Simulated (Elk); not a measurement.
# Polar Kerr spectrum of MnAu (P4/mmm)

```xyz
2
Lattice="3.1887 0.0000 0.0000 0.0000 3.1887 0.0000 0.0000 0.0000 3.3099" Properties=species:S:1:pos:R:3 pbc="T T T"
Mn    1.5944    1.5944    1.6549
Au    0.0000    0.0000    0.0000
```

Geometry: a structure from the Materials Project; nothing is relaxed.

Functional, mesh and filling: LDA, 9×9×9 k mesh, Fermi–Dirac smearing of 0.03 eV. Elk is version 11.2.3 with local patches, all-electron APW+lo. Site moments are integrated in spheres about the atoms. Seed fields start moments on Mn1↑.

Spin–orbit coupling is on, with moments along z. The ground state is converged again, to looser thresholds, on a 14×14×13 mesh, where the moments are read and the optical conductivity of independent particles is summed with a Lorentzian width of 0.3 eV and a Drude term of the same width. θ + iε = −σxy/(σxx √(1 + 4πiσxx/ω)) for light along z, polarised along x, and the spin magnetisation along +z, which has the majority spins' angular momentum along −z.

| ħω (eV) | rotation θ (°) | ellipticity ε (°) | Re σxx (10¹⁵ s⁻¹) | ω Im σxy (10³⁰ s⁻²) |
| --- | --- | --- | --- | --- |
| 0.40 | -0.036 | +0.058 | 8.59 | +0.097 |
| 0.60 | -0.075 | +0.073 | 5.71 | +0.157 |
| 0.80 | -0.122 | +0.056 | 4.04 | +0.162 |
| 1.00 | -0.136 | +0.015 | 3.13 | +0.113 |
| 1.20 | -0.121 | 0.000 | 2.67 | +0.077 |
| 1.40 | -0.136 | +0.016 | 2.47 | +0.080 |
| 1.60 | -0.180 | +0.002 | 2.49 | +0.096 |
| 1.80 | -0.221 | -0.051 | 2.58 | +0.117 |
| 2.00 | -0.209 | -0.133 | 2.64 | +0.120 |
| 2.20 | -0.159 | -0.161 | 2.71 | +0.109 |
| 2.39 | -0.145 | -0.165 | 2.83 | +0.119 |
| 2.59 | -0.169 | -0.199 | 2.97 | +0.160 |
| 2.79 | -0.119 | -0.293 | 3.12 | +0.197 |
| 2.99 | -0.042 | -0.251 | 3.32 | +0.165 |
| 3.19 | -0.121 | -0.265 | 3.50 | +0.246 |
| 3.39 | -0.103 | -0.431 | 3.61 | +0.372 |
| 3.59 | +0.009 | -0.530 | 3.72 | +0.412 |
| 3.79 | +0.158 | -0.664 | 3.88 | +0.497 |
| 3.99 | +0.467 | -0.747 | 4.24 | +0.466 |
| 4.19 | +0.885 | -0.611 | 4.65 | -0.071 |
| 4.39 | +1.142 | -0.190 | 5.02 | -1.096 |
| 4.59 | +1.110 | +0.218 | 5.33 | -1.925 |
| 4.79 | +1.010 | +0.484 | 5.54 | -2.419 |
| 4.99 | +0.951 | +0.766 | 5.52 | -2.737 |
| 5.19 | +0.711 | +1.141 | 5.33 | -2.446 |
| 5.39 | +0.289 | +1.306 | 5.01 | -1.339 |
| 5.59 | -0.043 | +1.294 | 4.63 | -0.398 |
| 5.79 | -0.329 | +1.339 | 4.35 | +0.228 |
| 5.99 | -0.819 | +1.284 | 4.15 | +1.149 |
| 6.19 | -1.240 | +0.898 | 4.05 | +1.964 |
| 6.39 | -1.379 | +0.370 | 4.00 | +2.368 |
| 6.59 | -1.261 | -0.063 | 3.87 | +2.241 |
| 6.78 | -1.035 | -0.370 | 3.70 | +1.803 |
| 6.98 | -0.738 | -0.489 | 3.56 | +1.254 |

**Question.** What spin and orbital moments go with this spectrum?

**Answer.** Site moments (μB): Mn1 3.78, Au2 0.08. Cell moment 4.06 μB. Orbital moments in the spheres (μB, signed like the spin moments): Mn1 -0.014, Au2 +0.035.

Elk makes no search for lower states. An unnamed-code run of the same cell ends with similar spin moments, but no second code checked the orbital moments or the optical spectrum, which moves with the basis, the empty states and the mesh. Elk adds the coupling by second variation, which makes splittings of heavy p states low. These are results for the start and cell typed. The real compound can order otherwise, in a larger cell, or not at all, since semilocal functionals at zero temperature often overstate magnetism.

Cost: the Elk run behind this (2 atoms in its input) took 7.2 min of wall time on 2 threads of Arm Neoverse V2. The command was `OMP_NUM_THREADS=2 elk`. The host was shared with other jobs.
